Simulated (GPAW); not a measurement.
## GaP: equation of state with LDA

GaP:

```xyz
2
Lattice="3.8541 0.0000 0.0000 1.9270 3.3377 0.0000 1.9270 1.1126 3.1468" Properties=species:S:1:pos:R:3 pbc="T T T"
Ga    0.0000    0.0000    0.0000
P     5.7811    3.3377    2.3601
```

```
Program             : GPAW 26.7.0
Task                : equation of state
Functional          : LDA
Potentials or basis : HGH pseudopotentials
Cutoff              : 800 eV
Basis               : pw
k mesh              : 8 × 8 × 8
Occupations         : fermi-dirac, width 0.05 eV
Spin                : no spin polarisation
Maxiter             : 150
Eos scales          : [0.94, 0.96, 0.98, 1.0, 1.02, 1.04, 1.06]
```

```yaml
Equilibrium_volume: "18.82 Å³/atom (rough: see the caveat)"
Bulk_modulus: 93 GPa (rough)
```

Energy against volume, from the lowest point:
```tsv
volume (Å³/atom)	energy (meV/atom)
19.026	0.00
19.431	4.83
19.836	13.90
20.240	26.74
20.645	42.93
21.050	62.09
21.455	83.89
```

Run time: 60 s on 1 thread of Intel(R) Xeon(R) Platinum 8488C (Sapphire Rapids), on a shared host, peak memory 0.22 GiB.

Caveat: the minimum lies near or beyond the end of the volumes run; HGH potentials are hard and often keep d shells in the core, so these values are rough.
